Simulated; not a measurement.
**Run, NaCuO2**

input.yaml

```yaml
crystal:
  lattice:
    - [3.18885329, 1.37943311, 0.0]
    - [3.18885329, -1.37943311, 0.0]
    - [3.13484884, 0.0, -5.26565475]
  atoms:
    - { symbol: Na, position: [0.5, 0.5, 0.5] }
    - { symbol: O, position: [0.3334, 0.3334, 0.2227] }
    - { symbol: O, position: [0.6666, 0.6666, 0.7773] }
    - { symbol: Cu, position: [0.0, 0.0, 0.0] }
  symmetry: { tolerance: 0.0003 }
kpoints:
  mp_grid: { grid: [9, 9, 5], shift: [0, 0, 0] }
  band_path:
    path:
      - [0.0, 0.0, 0.0]
      - [0.31336191, -0.31336191, 0.0]
      - [-0.31336191, -0.68663809, 0.0]
      - [-0.5, -0.5, 0.0]
      - [0.0, 0.0, 0.0]
      - [-0.5, -0.5, -0.5]
      - [-0.2796294, -0.7203706, -0.5]
      - [0.2796294, -0.2796294, -0.5]
      - [0.0, 0.0, -0.5]
      - [0.0, 0.0, 0.0]
      - [0.0, -0.5, -0.5]
    npoints: 6
magnetization:
  spin_polarized: false
scf:
  occupations: { method: fermi_dirac }
  lower_state_search: "off"
  max_iter: 200
hamiltonian:
  pseudopotentials: { kind: paw }
  xc: lda
basis:
  ecutwfc: 420
  fft_grid_basis: typed
output:
  forces: true
  stress: true
  eigenvalues: true
  bader: true
  populations: true
  elf: true
  write_potential: true
  volumetric_format: npy
  dos:
    e_range: [-12, 8]
    de: 0.05
    projected: { site_lists: { Cu: [Cu], Na: [Na], O: [O] } }
checkpoint:
  read: saved_state
```

The saved state is an earlier solution for the same cell, perhaps on another mesh. 

Parts of the output:

```
SCF iter   1: F=—  Δρ=1.83e-3  dr2=5.33e-4
SCF iter   2: F=—  Δρ=1.41e-3  dr2=4.19e-4
SCF iter   3: F=—  Δρ=7.91e-4  dr2=1.14e-4
SCF iter   4: F=—  Δρ=2.03e-4  dr2=1.22e-5
SCF iter   5: F=—  Δρ=4.58e-5  dr2=1.44e-6
SCF iter   6: F=—  Δρ=2.52e-5  dr2=2.19e-7
SCF iter   7: F=-9131.8012 eV  Δρ=5.78e-6  dr2=1.28e-8
Free energy (F): -9131.8012 eV
Harris-Foulkes:  -9131.8012 eV  (|F-HF|=1.36e-8)
Internal energy: -9131.7874 eV  (E = F + TS)
E sigma→0 (E₀):  -9131.7943 eV
Entropy (-TS):   -0.0138 eV (-3.442 meV/atom)
Fermi energy:    6.6401 eV
--- Forces (eV/Å), atoms counted from 1 ---
  atom   1  Na     0.0000     0.0000     0.0000
  atom   2  O      0.2507     0.0000     0.5025
  atom   3  O     -0.2507     0.0000    -0.5025
  atom   4  Cu     0.0000     0.0000     0.0000
--- Stress (GPa, compression-positive) ---
       -3.9605       0.0000      -2.1069
        0.0000     -10.0620       0.0000
       -2.1068       0.0000     -10.1520
  P = ⅓ Tr σ = -8.0582 GPa (-80.582 kbar)
--- Löwdin populations: 4 sites ---
  site symbol       q [e]
     0     Na      8.2790
     1      O      6.8676
     2      O      6.8676
     3     Cu     17.7820
  spilling = 0.0051 (of n_electrons = 40.0000)
```

Origin: a database entry at a rescaled volume.

The run behind this (4 atoms in its input) took 36 s of wall time on one thread (processor not recorded). The program was a development build.
